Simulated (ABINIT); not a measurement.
The system is YN.

```
Y N
1.0
     0.00000    2.43850    2.43850
     2.43850    0.00000    2.43850
     2.43850    2.43850    0.00000
Y N
1 1
Direct
  0.00000 0.00000 0.00000
  0.50000 0.50000 0.50000
```

Program: ABINIT 10.8.3 (patched build). Alike in all runs: no spin polarisation; cell as given.

Q: Order these runs on this cell by their pressure, lowest first.
A. level LDA; potentials or basis JTH PAW LDA v2.0; k mesh 9 × 9 × 9; cutoff (eV) 707; smearing fermi-dirac 0.05 eV; fine-grid cutoff 1306.15 eV
B. level r2SCAN; potentials or basis JTH PAW PBE v2.0; k mesh 9 × 9 × 9; cutoff (eV) 844; smearing fermi-dirac 0.05 eV; fine-grid cutoff 1442.2 eV
C. level PBE0; potentials or basis PseudoDojo NC SR PBE v0.4.1 standard; k mesh 6 × 6 × 6; cutoff (eV) 952; smearing fixed; most SCF steps 60
D. level PBEsol; potentials or basis JTH PAW PBE v2.0; k mesh 9 × 9 × 9; cutoff (eV) 707; smearing fermi-dirac 0.05 eV; fine-grid cutoff 1306.15 eV
E. level PBE; potentials or basis PseudoDojo NC SR PBE v0.4.1 standard; k mesh 6 × 6 × 6; cutoff (eV) 952; smearing fixed

A: A (-6.1 GPa), D (-2.2 GPa), C (0.2 GPa), E (2.6 GPa), B (4.2 GPa).

Caveats: the PAW data sets were made with another functional, which shifts forces and pressure a little (some runs); the potentials were made for another functional, which shifts forces and pressure (some runs).

Wall time of the runs with 2 atoms in the input: PBE single point, 3 s on 8 MPI ranks; LDA band structure, 56 s on one thread; PBEsol band structure, 66 s on one thread; r2SCAN band structure, 5.4 min on one thread; PBE0 single point, 25 min on 8 MPI ranks. They ran on Arm Neoverse V2 or Intel Xeon Platinum 8259CL (Skylake/Cascade Lake). This isn't a like-for-like benchmark. The hosts were shared with other jobs, which can slow a run.
